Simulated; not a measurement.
# SiC: a line through an energy map, part 3 of 3

One line of a two-coordinate grid on SiC (P6_3mc, No. 186; 12 atoms in the cell): equal normal strain along x, y and z is varied, at amplitude of mode 32 (840 cm⁻¹) = 0.000 Å.

DFT LDA, scalar-relativistic, plane waves, PAW. The steps go on from the part before.

## 7. The run at (0.000 Å, 0.83 %)

The COD entry's cell or inner coordinates are ideal or old and differ from later refinements, so a difference from it is no clean test against experiment.

Input file input.yaml:

```yaml
crystal:
  lattice:
    - [3.0846364989, 0.0, 0.0]
    - [-1.5423182495, 2.6713735695, 0.0]
    - [0.0, 0.0, 15.135458299]
  atoms:
    - { symbol: Si, position: [0.0, 0.0, 0.125040088] }
    - { symbol: Si, position: [0.0, 0.0, 0.625040088] }
    - { symbol: Si, position: [0.3333333333, 0.6666666667, 0.2918179803] }
    - { symbol: Si, position: [0.6666666667, 0.3333333333, 0.7918179803] }
    - { symbol: Si, position: [0.3333333333, 0.6666666667, 0.9583073463] }
    - { symbol: Si, position: [0.6666666667, 0.3333333333, 0.4583073463] }
    - { symbol: C, position: [0.0, 0.0, 0.9996873929] }
    - { symbol: C, position: [0.0, 0.0, 0.4996873929] }
    - { symbol: C, position: [0.3333333333, 0.6666666667, 0.1668280638] }
    - { symbol: C, position: [0.6666666667, 0.3333333333, 0.6668280638] }
    - { symbol: C, position: [0.3333333333, 0.6666666667, 0.8333191288] }
    - { symbol: C, position: [0.6666666667, 0.3333333333, 0.3333191288] }
basis:
  ecutwfc: 520.0
kpoints:
  mp_grid: { grid: [12, 12, 2] }
hamiltonian:
  xc: lda
  pseudopotentials: { kind: paw, paw: { folder: soft_1 } }
scf:
  occupations: { method: gaussian, width: 0.05 }
output:
  forces: true
  stress: true
  eigenvalues: true
```

Started as:

```
dft run input.yaml --threads 4 --pin off --max-ram 8192MiB --backend cpu --events-out ev --progress --plain --runs-dir out
```

The program printed (excerpt; [...] marks lines left out):

```text
[...]
SCF converged after 8 iterations
Free energy (F): -5113.207541 eV
[...]
E sigma→0 (E₀):  -5113.207541 eV
Fermi energy:    10.223312 eV
[...]
--- Forces (eV/Å), atoms counted from 1 ---
  atom   1  Si    -0.00000000    -0.00000000     0.00709053
  atom   2  Si     0.00000000     0.00000000     0.00709053
  atom   3  Si     0.00000000    -0.00000000    -0.00087547
[...]
  atom   5  Si     0.00000000     0.00000000    -0.00184462
  atom   6  Si    -0.00000000    -0.00000000    -0.00184462
  atom   7  C      0.00000000    -0.00000000    -0.00417965
  atom   8  C     -0.00000000     0.00000000    -0.00417965
[...]
--- Stress (GPa, compression-positive) ---
       -5.458974       0.000000      -0.000000
        0.000000      -5.458974       0.000000
       -0.000000       0.000000      -5.411264
  P = ⅓ Tr σ = -5.4431 GPa (-54.431 kbar)
--- Band table (eV; the first three rows and the last of 38) ---
[...]
```

Wall time 5.3 s (4 threads of Arm Neoverse V1, shared host); peak memory 0.49 GiB.

That is 0.05 eV from the zero.

## 8. Variant: accuracy medium

Edit input.yaml of step 7 so:

```diff
@@ -29,3 +29,4 @@
   forces: true
+  eigenvalues: true
   stress: true
-  eigenvalues: true
+accuracy: medium
```

Started as:

```
dft run input.yaml --threads 4 --pin off --max-ram 8192MiB --backend cpu --events-out ev --progress --plain --runs-dir out
```

The program printed (excerpt; [...] marks lines left out):

```text
Warning: <dir> the record states the generating functional pbe (its physics header spells it `PBE`), which answers neither for hamiltonian.xc's functional nor for the lda family's — results may be inconsistent (PPs are generated against a specific XC)
[...]
Warning: RAYON_NUM_THREADS=4 ignored (pool sized by the plan → 4); use --threads N
[...]
[... 4 set-up lines as earlier in the session ...]
[...]
  atom   2  Si     0.00000000     0.00000000     0.00709053
  atom   3  Si     0.00000000    -0.00000000    -0.00087547
  atom   4  Si     0.00000000     0.00000000    -0.00087547
  atom   5  Si     0.00000000     0.00000000    -0.00184462
  atom   6  Si    -0.00000000    -0.00000000    -0.00184462
  atom   7  C      0.00000000    -0.00000000    -0.00417965
  atom   8  C     -0.00000000     0.00000000    -0.00417965
[...]
--- Stress (GPa, compression-positive) ---
       -5.458974       0.000000      -0.000000
        0.000000      -5.458974       0.000000
       -0.000000       0.000000      -5.411264
  P = ⅓ Tr σ = -5.4431 GPa (-54.431 kbar)
--- Band table (eV; the first three rows and the last of 38) ---
[...]
```

Run time: 5.2 s. Hardware: 4 threads of Arm Neoverse V1, shared host; peak memory 0.49 GiB.

| run | ending | energy change | pressure (GPa) | gap (eV) | force (eV/Å) | cycles | time |
| --- | --- | --- | --- | --- | --- | --- | --- |
| step 7 | converged | 0 | -5.4 | 1.98 | 0.01 | 8 | 5.3 s |
| variant | converged | 0.0 meV/atom | -5.4 | 1.98 | 0.01 | 8 | 5.2 s |

The changed keys (accuracy) make no visible difference here (energy 0.0 meV/atom).

## 9. Point (0.000 Å, 1.67 %)

Edit input.yaml of step 7 so:

```diff
@@ -2,5 +2,5 @@
   lattice:
-    - [3.0846364989, 0.0, 0.0]
-    - [-1.5423182495, 2.6713735695, 0.0]
-    - [0.0, 0.0, 15.135458299]
+    - [3.1103341549, 0.0, 0.0]
+    - [-1.5551670775, 2.6936283924, 0.0]
+    - [0.0, 0.0, 15.261549591]
   atoms:
```

Started as:

```
dft run input.yaml --threads 4 --pin off --max-ram 8192MiB --backend cpu --events-out ev --progress --plain --runs-dir out
```

The program printed (excerpt; [...] marks lines left out):

```text
[...]
SCF converged after 8 iterations
Free energy (F): -5113.051193 eV
[...]
E sigma→0 (E₀):  -5113.051193 eV
Fermi energy:    9.915506 eV
[...]
--- Forces (eV/Å), atoms counted from 1 ---
  atom   1  Si     0.00000000     0.00000000     0.01373212
  atom   2  Si    -0.00000000    -0.00000000     0.01373212
  atom   3  Si     0.00000000    -0.00000000    -0.00169398
[...]
  atom   5  Si    -0.00000000    -0.00000000    -0.00342502
  atom   6  Si     0.00000000     0.00000000    -0.00342502
  atom   7  C     -0.00000000     0.00000000    -0.00817329
  atom   8  C     -0.00000000    -0.00000000    -0.00817329
[...]
--- Stress (GPa, compression-positive) ---
      -10.421770      -0.000000      -0.000000
       -0.000000     -10.421770       0.000000
        0.000000      -0.000000     -10.331347
  P = ⅓ Tr σ = -10.3916 GPa (-103.916 kbar)
--- Band table (eV; the first three rows and the last of 38) ---
[...]
```

Run time: 5.5 s. Hardware: 4 threads of Arm Neoverse V1, shared host; peak memory 0.49 GiB.

Energy on the map's scale: 0.21 eV.

## 10. Point (0.000 Å, 2.50 %)

Edit input.yaml of step 9 so:

```diff
@@ -2,5 +2,5 @@
   lattice:
-    - [3.1103341549, 0.0, 0.0]
-    - [-1.5551670775, 2.6936283924, 0.0]
-    - [0.0, 0.0, 15.261549591]
+    - [3.1357258865, 0.0, 0.0]
+    - [-1.5678629433, 2.715618277, 0.0]
+    - [0.0, 0.0, 15.3861397961]
   atoms:
```

Started as:

```
dft run input.yaml --threads 4 --pin off --max-ram 8192MiB --backend cpu --events-out ev --progress --plain --runs-dir out
```

The program printed (excerpt; [...] marks lines left out):

```text
Warning: <dir> the record states the generating functional pbe (its physics header spells it `PBE`), which answers neither for hamiltonian.xc's functional nor for the lda family's — results may be inconsistent (PPs are generated against a specific XC)
[...]
Warning: RAYON_NUM_THREADS=4 ignored (pool sized by the plan → 4); use --threads N
[...]
[... 4 set-up lines as earlier in the session ...]
[...]
  atom   2  Si    -0.00000000     0.00000000     0.01974572
  atom   3  Si    -0.00000000    -0.00000000    -0.00241297
  atom   4  Si    -0.00000000     0.00000000    -0.00241297
  atom   5  Si     0.00000000     0.00000000    -0.00464614
  atom   6  Si     0.00000000    -0.00000000    -0.00464614
  atom   7  C     -0.00000000    -0.00000000    -0.01193574
  atom   8  C      0.00000000     0.00000000    -0.01193574
[...]
--- Stress (GPa, compression-positive) ---
      -14.810462      -0.000000      -0.000000
       -0.000000     -14.810462       0.000000
       -0.000000       0.000000     -14.684126
  P = ⅓ Tr σ = -14.7684 GPa (-147.684 kbar)
--- Band table (eV; the first three rows and the last of 38) ---
[...]
```

It took 5.7 s on 4 threads of Arm Neoverse V1, shared host; peak memory 0.5 GiB.

Energy on the map's scale: 0.46 eV.

## 11. Results

The summary covers parts 1 to 3.

```
equal normal strain along x, y and z (%)  step  energy (eV)  slope (eV per %)  pressure (GPa)  band gap on the k-mesh (eV)  largest force on an atom (eV/Å)
                                   −2.50     3         0.53             −0.44            20.3                        1.958                            0.026
                                   −1.67     4         0.23             −0.28            12.8                        1.965                            0.016
                                   −0.83     5         0.06             −0.14             6.1                        1.971                            0.008
                                    0.00     –         0.00              0.00             0.0                        1.977                            0.000
                                    0.83     7         0.05              0.13            −5.4                        1.982                            0.007
                                    1.67     9         0.21              0.24           −10.4                        1.986                            0.014
                                    2.50    10         0.46              0.35           −14.8                        1.989                            0.020
```

Energies count from the relaxed high-symmetry cell. Rows without a step come from runs not printed here or follow by symmetry. Slopes come from the forces (and the stress, where the cell changes), not from differences of energies.

```csv
run,outcome
"step 6, run with starting moments, mp_grid.grid [4, 4, 1], spin_polarized true, ecutwfc left out (against step 5)",+33.6 meV/atom; the gap on the mesh goes from 1.97 to 1.95 eV; the largest force goes from 0.01 to 0.06 eV/Å
"step 8, run with accuracy medium (against step 7)",0.0 meV/atom
```

In words: Along the line the energy is lowest at 0.00 %, 0.00 eV from the zero. Energies and slopes round the minimum, fitted together, put the minimum at 0.000 %, with a curvature of about 0.16 eV per %². The highest point computed, at −2.50 %, lies 0.53 eV above the lowest. This is one cut through a surface in two coordinates; it holds the lowest point sampled, which need not be a minimum. With the other coordinates free, the energies away from the reference would be the same or lower.

These are semilocal Kohn-Sham gaps, which aren't the measured quantity. Such gaps usually fall short of the measured ones.
